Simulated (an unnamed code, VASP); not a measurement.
**Two plane-wave programs on BeSe**

```
Se Be
1.0
     0.00000    2.53500    2.53500
     2.53500    0.00000    2.53500
     2.53500    2.53500    0.00000
Se Be
1 1
Direct
  0.75000 0.75000 0.75000
  0.00000 0.00000 0.00000
```

Alike in both runs: task single point; functional PBE; k mesh 9 × 9 × 9; occupations gaussian, width 0.05 eV; no spin polarisation.

```csv
,VASP,unnamed code
version,VASP 6.6.1,unnamed code
potentials or method,"VASP PAW PBE potentials, release 64 (Se_GW, Be_GW)",unnamed-code PAW
plane-wave cutoff (eV),550,420
valence electrons in the cell,8,18
```

The unnamed code gave:

- gap on the k mesh at the Fermi level (eV): 2.62
- least direct gap on the mesh (eV): 4.69
- pressure (GPa): 5.4

Question: What did VASP give for the same quantities?

Answer: gap on the k mesh at the Fermi level (eV): 2.60; least direct gap on the mesh (eV): 4.67; pressure (GPa): 5.6.

The two sets of potentials don't hold the same shells in valence.

Caveats: an odd mesh through Γ misses points on the zone boundary, where band edges often lie (VASP); odd divisions of the mesh miss points on the zone boundary, where band edges often lie, so the gap on the mesh can be too wide (unnamed code).

Time and hardware:

- unnamed code: 1 s of wall time on 1 thread of an Intel Xeon at 2.3 GHz, started by `dft run input.yaml --threads 1 --pin off --max-ram 3584MiB --backend cpu --events-out ev --progress --plain --runs-dir out`.

Each run was timed once on a host shared with other jobs, which can slow it. A run may also have computed things that aren't shown. The unnamed code was a development build. These times show the scale of the cost.
